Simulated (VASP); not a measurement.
Input of a VASP 6.6.1 run:

The input INCAR:

```
SYSTEM = ZrH2
PREC = Accurate
ENCUT = 600
EDIFF = 1E-6
ISMEAR = 0
SIGMA = 0.1
LREAL = .FALSE.
LASPH = .TRUE.
NELM = 60
ALGO = Normal
ISIF = 3
LWAVE = .FALSE.
LCHARG = .FALSE.
GGA = PE
IBRION = 2
NSW = 100
EDIFFG = -0.005
```

File KPOINTS:

```
regular mesh
0
G
  16 16 16
  0 0 0
```

POSCAR

```
ZrH2
1.0
    0.0000000000      2.4092250000      2.4092250000
    2.4092250000      0.0000000000      2.4092250000
    2.4092250000      2.4092250000      0.0000000000
Zr H
1 2
Direct
    0.0000000000      0.0000000000      0.0000000000
    0.7500000000      0.7500000000      0.7500000000
    0.2500000000      0.2500000000      0.2500000000
```

Potentials or basis: VASP PAW PBE potentials, release 64 (Zr_sv, H).

Run with:

```sh
$ cat potpaw_PBE.64/Zr_sv/POTCAR potpaw_PBE.64/H/POTCAR > POTCAR
$ mpirun -np 1 vasp_std > vasp.out
```

Task: Predict the band gap on the k mesh.

Result: None (metal or under the smearing width).

Task: Estimate the relaxed volume.

Result: 9.27 Å³/atom.

Task: Estimate the space group after relaxing (to 0.05 Å).

Result: Fm-3m (No. 225).

Task: Estimate the relaxed cell.

Result: a = 3.400 Å, b = 3.400 Å, c = 3.400 Å, α = 60.00°, β = 60.00°, γ = 60.00°.

Final structure:
```yaml
crystal:
  lattice:
    - [0.00000, 2.40448, 2.40448]
    - [2.40448, 0.00000, 2.40448]
    - [2.40448, 2.40448, 0.00000]
  atoms:
    - { symbol: Zr, position: [0.00000, 0.00000, 0.00000] }
    - { symbol: H, position: [0.75000, 0.75000, 0.75000] }
    - { symbol: H, position: [0.25000, 0.25000, 0.25000] }
```

Run time: the PBE cell relaxation behind this (3 atoms in its input) needed 82 s on one MPI rank of AMD EPYC 7R43 (Zen 3). The host was shared with other jobs.
